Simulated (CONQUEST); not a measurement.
**TiRh under changes of volume**

One of the cells (15.116 Å³/atom); the others are scaled copies at fixed shape and fractional positions:

```xyz
2
Lattice="3.1152 0.0000 0.0000 0.0000 3.1152 0.0000 0.0000 0.0000 3.1152" Properties=species:S:1:pos:R:3 pbc="T T T"
Rh    0.0000    0.0000    0.0000
Ti    1.5576    1.5576    1.5576
```

The cell comes from a database or a generator and needn't be the stable form of this composition.

* Program: CONQUEST 1.3
* Functional: PBE
* Potentials or basis: PseudoDojo NC PBE, DZP, grid of 36 × 36 × 36 points
* k mesh: 7 × 7 × 7
* Occupations: fermi-dirac, width 0.05 eV
* Spin: no spin polarisation

```tsv
volume (Å³/atom)	energy over the lowest point (meV/atom)	pressure (GPa)
14.209	36.09	13.5
14.511	?	?
14.813	4.17	4.3
15.116	0.00	-0.1
15.418	3.79	-3.3
15.720	12.67	-6.2
16.023	28.16	-9.3
```

Question: What does the run at 14.511 Å³/atom give?

Answer: Energy over the lowest point 15.51 meV/atom; pressure 8.2 GPa.

Worked out: A Birch-Murnaghan fit of order 3 (a polynomial in V^(-2/3)) to the other rows has its minimum at 15.12 Å³/atom with B0 = V·E''(V) = 185 GPa and B' = 4.4. It gives 15.75 meV/atom at 14.511 Å³/atom, against the run's 15.51, and -dE/dV = 8.4 GPa, against 8.2.

Energies are extrapolated to zero smearing.

Caveats: the basis of atomic orbitals isn't converged, which shifts pressures, moduli and gaps.

Run times: 7 timed runs behind this (PBE equation of state) needed 84 s to 1.9 min of wall time each (median 1.7 min), on one thread of Intel Xeon Platinum 8488C (Sapphire Rapids). Launch command: `Conquest`. The hosts were shared with other jobs, which can slow a run.
